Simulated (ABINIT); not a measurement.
# HfS3 (P2_1/m) in ABINIT: reference runs

Reference runs on HfS3: the cell as given.

Program: ABINIT 10.8.3 (patched build). These are calculated values, not measurements. Logs are shortened: lines on timing, memory, paths and dates and some standing lists are left out, and cuts for length are marked. The log counts tension as positive stress, the text compression.

### Step 1. The crystal as given

The structure is monoclinic, space group P2_1/m (No. 11). The conventional cell has a = 5.134 Å, b = 3.599 Å, c = 9.169 Å, α = 90.00°, β = 97.56°, γ = 90.00°. Around Hf (site symmetry m) lie 8 S at 2.58 to 2.72 Å. S (site symmetry m) has 1 S at 2.07 Å as nearest neighbours. S (site symmetry m) has 4 Hf at 2.58 to 2.72 Å as nearest neighbours. S (site symmetry m) is surrounded by 1 S at 2.07 Å.

The cell is a database's computed one.

### Step 2. Single point, PBE

Contents of run.abi:

```
pp_dirpath "./"
pseudos "Hf.GGA_PBE-JTH.xml, S.GGA_PBE-JTH.xml"

structure "poscar:POSCAR"
natom 8
chkprim 0
chksymtnons 0
tolsym 1.0e-6

ecut 544.227725 eV
pawecutdg 40.0
pawxcdev 0

kptopt 1
ngkpt 5 7 3
nshiftk 1
shiftk 0.0 0.0 0.0

ixc 11

nband 36
occopt 3
tsmear 0.05 eV

nstep 100
tolvrs 1.0e-9

iomode 3
prtwf 0
prteig 0
prtebands 0
enunit 2
prtden 1
prtvha 1
prtvclmb 1
prtpot 1
```

Contents of POSCAR:

```
HfS3
1.0
    5.1340115123      0.0000000000      0.0000000000
    0.0000000000      3.5988844500      0.0000000000
   -1.2058819440      0.0000000000      9.0894540011
Hf S
2 6
Direct
    0.7144151500      0.2500000000      0.3486404600  Hf
    0.2855848500      0.7500000000      0.6513595400  Hf
    0.4728427800      0.7500000000      0.1780485500  S
    0.5271572200      0.2500000000      0.8219514500  S
    0.7622976400      0.7500000000      0.5519010100  S
    0.2377023600      0.2500000000      0.4480989900  S
    0.1242709600      0.2500000000      0.8218152200  S
    0.8757290400      0.7500000000      0.1781847800  S
```

Potentials or basis: JTH PAW PBE v2.0.

The run is started by

```console
mpirun --bind-to none -np 4 abinit run.abi > log 2>&1
```

run.abo:

```text
.Version 10.8.3 of ABINIT
 Symmetries : space group P2_1/m (# 11); Bravais mP (primitive monocl.)
================================================================================
 Values of the parameters that define the memory need of the present run
     intxc =       0    ionmov =       0      iscf =      17    lmnmax =      18
     lnmax =       6     mgfft =      72  mpssoang =       3    mqgrid =    4891
     natom =       8  nloc_mem =       2    nspden =       1   nspinor =       1
    nsppol =       1      nsym =       4    n1xccc =       1    ntypat =       2
    occopt =       3   xclevel =       2
       mpw =        4863          nfft =       86400          nkpt =          32
Pmy_natom=         2
 PAW method is used; the additional fine FFT grid is defined by:
   mgfftf=       100    nfftf =    240000
================================================================================
================================================================================

--------------------------------------------------------------------------------
------------- Echo of variables that govern the present computation ------------
--------------------------------------------------------------------------------
 -outvars: echo values of preprocessed input variables --------
            acell      1.0000000000E+00  1.0000000000E+00  1.0000000000E+00 Bohr
              amu      1.78490000E+02  3.20660000E+01
          chkprim           0
      chksymtnons           0
             ecut      2.00000000E+01 Hartree
           enunit           2
              ixc          11
         kptrlatt        5    0    0      0    7    0      0    0    3
          kptrlen      4.76063418E+01
            natom           8
            nband          36
            ngfft          40      30      72
          ngfftdg          60      40     100
             nkpt          32
            nstep         100
             nsym           4
           ntypat           2
           occopt           3
        pawecutdg      4.00000000E+01 Hartree
         pawxcdev           0
        prtebands           0
           prteig           0
           prtpot           1
         prtvclmb           1
           prtvha           1
            prtwf           0
            rprim      9.7018756855E+00  0.0000000000E+00  0.0000000000E+00
                       0.0000000000E+00  6.8009059693E+00  0.0000000000E+00
                      -2.2787866143E+00  0.0000000000E+00  1.7176578696E+01
          spgroup          11
           tolsym      1.00000000E-06
           tolvrs      1.00000000E-09
           tsmear      1.83746611E-03 Hartree
            typat      1  1  2  2  2  2  2  2
           useylm           1
           xangst      3.2473963690E+00  8.9972111250E-01  3.1689514241E+00
                       6.8073319930E-01  2.6991633375E+00  5.9205025770E+00
                       2.2128747444E+00  2.6991633375E+00  1.6183641052E+00
                       1.7152548239E+00  8.9972111250E-01  7.4710898959E+00
                       3.2481173967E+00  2.6991633375E+00  5.0164788436E+00
                       6.8001217158E-01  8.9972111250E-01  4.0729751575E+00
                      -3.5300359582E-01  8.9972111250E-01  7.4698516396E+00
                       4.2811331641E+00  2.6991633375E+00  1.6196023615E+00
            xcart      6.1366897597E+00  1.7002264923E+00  5.9884502978E+00
                       1.2863993115E+00  5.1006794770E+00  1.1188128398E+01
                       4.1817272179E+00  5.1006794770E+00  3.0582649308E+00
                       3.2413618533E+00  1.7002264923E+00  1.4118313765E+01
                       6.1380523046E+00  5.1006794770E+00  9.4797711307E+00
                       1.2850367666E+00  1.7002264923E+00  7.6968075654E+00
                      -6.6708011756E-01  1.7002264923E+00  1.4115973800E+01
                       8.0901691887E+00  5.1006794770E+00  3.0606048961E+00
             xred      7.1441515000E-01  2.5000000000E-01  3.4864046000E-01
                       2.8558485000E-01  7.5000000000E-01  6.5135954000E-01
                       4.7284278000E-01  7.5000000000E-01  1.7804855000E-01
                       5.2715722000E-01  2.5000000000E-01  8.2195145000E-01
                       7.6229764000E-01  7.5000000000E-01  5.5190101000E-01
                       2.3770236000E-01  2.5000000000E-01  4.4809899000E-01
                       1.2427096000E-01  2.5000000000E-01  8.2181522000E-01
                       8.7572904000E-01  7.5000000000E-01  1.7818478000E-01
            znucl       72.00000   16.00000

================================================================================
[... 176 lines left out ...]
    2     -0.00003155488696    -0.00000000000000    -0.00130913741937
    3     -0.00749866953617     0.00000000000000    -0.00098029312485
    4      0.00749866953617    -0.00000000000000     0.00098029312485
    5     -0.00016781953390    -0.00000000000000     0.00260435299406
    6      0.00016781953390    -0.00000000000000    -0.00260435299406
    7     -0.00754973911564    -0.00000000000000     0.00116417787465
    8      0.00754973911564    -0.00000000000000    -0.00116417787465
 frms,max,avg= 3.2154645E-03 7.5497391E-03   0.000E+00  0.000E+00  0.000E+00 h/b

 cartesian forces (eV/Angstrom) at end:
    1      0.00162261752741    -0.00000000000000     0.06731855276016
    2     -0.00162261752741    -0.00000000000000    -0.06731855276016
    3     -0.38559709113332     0.00000000000000    -0.05040869924670
    4      0.38559709113332    -0.00000000000000     0.05040869924670
    5     -0.00862962740180    -0.00000000000000     0.13392121548352
    6      0.00862962740180    -0.00000000000000    -0.13392121548352
    7     -0.38822319449652    -0.00000000000000     0.05986443326512
    8      0.38822319449652    -0.00000000000000    -0.05986443326512
 frms,max,avg= 1.6534583E-01 3.8822319E-01   0.000E+00  0.000E+00  0.000E+00 e/A
 length scales=  1.000000000000  1.000000000000  1.000000000000 bohr
              =  0.529177210544  0.529177210544  0.529177210544 angstroms
 Fermi (or HOMO) energy (hartree) =   0.11806   Average Vxc (hartree)=  -0.36549
 Eigenvalues (hartree) for nkpt=  32  k points:
 kpt#   1, nband= 36, wtk=  0.00952, kpt=  0.0000  0.0000  0.0000 (reduced coord)
  -2.17299   -2.17297   -1.02384   -1.02284   -1.01936   -1.01910   -1.01683   -1.01614
  -0.46121   -0.45186   -0.36897   -0.32143   -0.27396   -0.27335   -0.11647   -0.10590
  -0.08328   -0.06939   -0.06504   -0.03234   -0.02753    0.00835    0.02191    0.05669
   0.07357    0.07981    0.08130    0.08598    0.09140    0.09613    0.13981    0.16383
   0.23536    0.23801    0.24681    0.25771
      occupation numbers for kpt#   1
   2.00000    2.00000    2.00000    2.00000    2.00000    2.00000    2.00000    2.00000
   2.00000    2.00000    2.00000    2.00000    2.00000    2.00000    2.00000    2.00000
   2.00000    2.00000    2.00000    2.00000    2.00000    2.00000    2.00000    2.00000
   2.00000    2.00000    2.00000    2.00000    2.00000    1.99999    0.00001    0.00000
   0.00000    0.00000    0.00000    0.00000
 prteigrs : prtvol=0 or 1, do not print more k-points.

 Fermi (or HOMO) energy (eV) =   3.21256   Average Vxc (eV)=  -9.94562
 Eigenvalues (   eV  ) for nkpt=  32  k points:
 kpt#   1, nband= 36, wtk=  0.00952, kpt=  0.0000  0.0000  0.0000 (reduced coord)
 -59.13019  -59.12942  -27.86005  -27.83284  -27.73821  -27.73106  -27.66945  -27.65048
 -12.55009  -12.29572  -10.04030   -8.74643   -7.45496   -7.43837   -3.16945   -2.88174
  -2.26615   -1.88828   -1.76991   -0.87995   -0.74906    0.22714    0.59625    1.54262
   2.00205    2.17176    2.21232    2.33954    2.48717    2.61582    3.80435    4.45806
   6.40460    6.47645    6.71606    7.01257
 prteigrs : prtvol=0 or 1, do not print more k-points.

--- !EnergyTerms
iteration_state     : {dtset: 1, }
comment             : Components of total free energy in Hartree
kinetic             :  3.74482372036888E+01
hartree             :  4.11996896093827E+01
xc                  : -4.03044313174451E+01
Ewald energy        : -1.10376537249911E+02
psp_core            :  1.08564157912293E+01
local_psp           : -7.38821033784648E+01
PAW spherical_terms : -2.73055961222973E+01
internal            : -1.62364325463817E+02
'-kT*entropy'       : -4.77581308982398E-08
total_energy        : -1.62364325511575E+02
total_energy_eV     : -4.41815837406366E+03
...

--- !EnergyTermsDC
iteration_state     : {dtset: 1, }
comment             : '"Double-counting" decomposition of free energy'
band_energy         : -2.53576360368223E+01
Ewald energy        : -1.10376537249911E+02
psp_core            :  1.08564157912293E+01
xc_dc               : -5.07936425433053E+01
PAW spherical_terms :  1.33070716011758E+01
internal            : -1.62364328437633E+02
'-kT*entropy'       : -4.77581308982398E-08
total_energy_dc     : -1.62364328485391E+02
total_energy_dc_eV  : -4.41815845498531E+03
...

--- !EnergyTermsWithPAWCore
iteration_state     : {dtset: 1, }
comment             : 'Components of total free energy, including PAW core contributions'
Total energy        : -3.25525015939513E+04
Total energy DC     : -3.25525015969252E+04
Total energy (eV)   : -8.85798694145922E+05
Total energy DC (eV): -8.85798694226844E+05
...

 Cartesian components of stress tensor (hartree/bohr^3)
  sigma(1 1)= -6.53045777E-05  sigma(3 2)=  0.00000000E+00
  sigma(2 2)= -4.83258350E-05  sigma(3 1)= -8.22245336E-07
  sigma(3 3)= -5.54135709E-05  sigma(2 1)=  0.00000000E+00

-Cartesian components of stress tensor (GPa)         [Pressure=  1.6578E+00 GPa]
- sigma(1 1)= -1.92132701E+00  sigma(3 2)=  0.00000000E+00
- sigma(2 2)= -1.42179515E+00  sigma(3 1)= -2.41912930E-02
- sigma(3 3)= -1.63032354E+00  sigma(2 1)=  0.00000000E+00

== END DATASET(S) ==============================================================
================================================================================

 -outvars: echo values of variables after computation  --------
            acell      1.0000000000E+00  1.0000000000E+00  1.0000000000E+00 Bohr
           etotal     -1.6236432849E+02
            fcart      3.1554886957E-05 -9.2794802196E-31  1.3091374194E-03
                      -3.1554886957E-05 -9.2794802196E-31 -1.3091374194E-03
                      -7.4986695362E-03  6.4956361538E-30 -9.8029312485E-04
                       7.4986695362E-03 -9.2794802196E-31  9.8029312485E-04
                      -1.6781953390E-04 -9.2794802196E-31  2.6043529941E-03
                       1.6781953390E-04 -9.2794802196E-31 -2.6043529941E-03
                      -7.5497391156E-03 -9.2794802196E-31  1.1641778746E-03
                       7.5497391156E-03 -9.2794802196E-31 -1.1641778746E-03
            rprim      9.7018756855E+00  0.0000000000E+00  0.0000000000E+00
                       0.0000000000E+00  6.8009059693E+00  0.0000000000E+00
                      -2.2787866143E+00  0.0000000000E+00  1.7176578696E+01
           strten     -6.5304577742E-05 -4.8325835031E-05 -5.5413570884E-05
                       0.0000000000E+00 -8.2224533601E-07  0.0000000000E+00
           xangst      3.2473963690E+00  8.9972111250E-01  3.1689514241E+00
                       6.8073319930E-01  2.6991633375E+00  5.9205025770E+00
                       2.2128747444E+00  2.6991633375E+00  1.6183641052E+00
                       1.7152548239E+00  8.9972111250E-01  7.4710898959E+00
                       3.2481173967E+00  2.6991633375E+00  5.0164788436E+00
                       6.8001217158E-01  8.9972111250E-01  4.0729751575E+00
                      -3.5300359582E-01  8.9972111250E-01  7.4698516396E+00
                       4.2811331641E+00  2.6991633375E+00  1.6196023615E+00
             xred      7.1441515000E-01  2.5000000000E-01  3.4864046000E-01
                       2.8558485000E-01  7.5000000000E-01  6.5135954000E-01
                       4.7284278000E-01  7.5000000000E-01  1.7804855000E-01
                       5.2715722000E-01  2.5000000000E-01  8.2195145000E-01
                       7.6229764000E-01  7.5000000000E-01  5.5190101000E-01
                       2.3770236000E-01  2.5000000000E-01  4.4809899000E-01
                       1.2427096000E-01  2.5000000000E-01  8.2181522000E-01
                       8.7572904000E-01  7.5000000000E-01  1.7818478000E-01
 Calculation completed.
```

Wall time 72 s (4 MPI ranks of Arm Neoverse V2, shared host); peak memory 0.76 GiB.

Results:

| Property | Result |
| --- | --- |
| Free energy | -4418.1585 eV |
| Pressure | 1.7 GPa |
| Largest force | 0.393 eV/Å |
| Band gap on the k mesh | 1.12 eV, indirect (least direct gap 1.15 eV) |
| Valence electrons inside the program's atomic spheres | Hf 9.42; S 3.59, 3.63, 3.60 |

Forces in eV/Å, atoms in the order of the input:
```
Hf   0.002  0.000  0.067
Hf  -0.002  0.000 -0.067
S   -0.386  0.000 -0.050
S    0.386  0.000  0.050
S   -0.009  0.000  0.134
S    0.009  0.000 -0.134
S   -0.388  0.000  0.060
S    0.388  0.000 -0.060
```

Stress tensor (GPa, compression positive):
```
1.92 0.00 0.02
0.00 1.42 0.00
0.02 0.00 1.63
```

Levels at points of the mesh, in eV from the valence-band top:
| k point | band 26 | band 27 | band 28 | band 29 | band 30 | band 31 | band 32 | band 33 | band 34 | band 35 |
| --- | --- | --- | --- | --- | --- | --- | --- | --- | --- | --- |
| (0.00, 0.00, 0.00) | -0.45 | -0.41 | -0.29 | -0.14 | -0.01 | 1.18 | 1.83 | 3.78 | 3.85 | 4.09 |

Caveat: spin-orbit coupling is left out, which moves the levels of the heavy elements; an odd mesh through Γ misses points on the zone boundary, where band edges often lie; this functional lacks dispersion, which binds the layers, so the pressure and a relaxed spacing across them are unreliable.

### Step 3. Single point, PBE

Contents of run.py:

```python
import json, os
import numpy as np
from ase.units import GPa
from ase.calculators.abinit import Abinit, AbinitProfile
from ase.io import read

atoms = read('HfS3.xyz')

profile = AbinitProfile(command='mpirun --bind-to none -np 4 abinit', pp_paths=[os.path.abspath('pseudos')])
params = dict(
    pps='pawxml', xc='PBE',
    chksymtnons=0,
    tolsym=1e-06,
    ecut=544.2277,
    pawecutdg=1088.4554,
    pawxcdev=0,
    kptopt=1,
    ngkpt=[5, 7, 3],
    nshiftk=1,
    shiftk=[0.0, 0.0, 0.0],
    ixc=11,
    nband=36,
    occopt=3,
    tsmear=0.05,
    nstep=100,
    tolvrs=1e-09,
    prtwf=0,
    prtden=0,
)

atoms.calc = Abinit(profile=profile, directory='run', **params)
energy = atoms.get_potential_energy()
forces = atoms.get_forces()
stress = atoms.get_stress()
print(f'energy {energy:.6f} eV')
print('forces (eV/A)')
print(np.round(forces, 5))
print('stress (GPa, Voigt, tension positive)', np.round(stress / GPa, 4))
json.dump(dict(energy=energy, forces=forces.tolist(), stress=stress.tolist(), cell=atoms.cell.tolist(), frac=atoms.get_scaled_positions(wrap=False).tolist()), open('results.json', 'w'))
```

Contents of HfS3.xyz:

```xyz
8
Lattice="5.1340115123 0.0000000000 0.0000000000 0.0000000000 3.5988844500 0.0000000000 -1.2058819440 0.0000000000 9.0894540011" Properties=species:S:1:pos:R:3 pbc="T T T"
Hf     3.2473963690      0.8997211125      3.1689514241
Hf     0.6807331993      2.6991633375      5.9205025770
S      2.2128747444      2.6991633375      1.6183641052
S      1.7152548239      0.8997211125      7.4710898959
S      3.2481173967      2.6991633375      5.0164788436
S      0.6800121716      0.8997211125      4.0729751575
S     -0.3530035958      0.8997211125      7.4698516396
S      4.2811331641      2.6991633375      1.6196023615
```

Potentials or basis: JTH PAW PBE v2.0.

The run is started by

```console
python run.py
```

Wall time 72 s (4 threads of Arm Neoverse V2, shared host); peak memory 0.72 GiB.

Results (log left out):

* Free energy: -4418.1585 eV
* Pressure: 1.7 GPa
* Largest force: 0.393 eV/Å
* Band gap on the k mesh: 1.12 eV, indirect (least direct gap 1.15 eV)
* Valence electrons inside the program's atomic spheres: Hf 9.42; S 3.59, 3.63, 3.60

Forces in eV/Å, atoms in the order of the input:
```
Hf   0.002  0.000  0.067
Hf  -0.002  0.000 -0.067
S   -0.386  0.000 -0.050
S    0.386  0.000  0.050
S   -0.009  0.000  0.134
S    0.009  0.000 -0.134
S   -0.388  0.000  0.060
S    0.388  0.000 -0.060
```

Stress tensor (GPa, compression positive):
```
1.92 0.00 0.02
0.00 1.42 0.00
0.02 0.00 1.63
```

Levels at points of the mesh, in eV from the valence-band top:
| k point | band 27 | band 28 | band 29 | band 30 | band 31 | band 32 | band 33 | band 34 |
| --- | --- | --- | --- | --- | --- | --- | --- | --- |
| (0.00, 0.00, 0.00) | -0.41 | -0.29 | -0.14 | -0.01 | 1.18 | 1.83 | 3.78 | 3.85 |

Caveat: spin-orbit coupling is left out, which moves the levels of the heavy elements; an odd mesh through Γ misses points on the zone boundary, where band edges often lie; this functional lacks dispersion, which binds the layers, so the pressure and a relaxed spacing across them are unreliable.

### Step 4. How close it comes

Step 2. The gap isn't set beside the measured one, since this odd mesh misses points on the zone boundary.

Step 3. The gap isn't set beside the measured one, since this odd mesh misses points on the zone boundary.
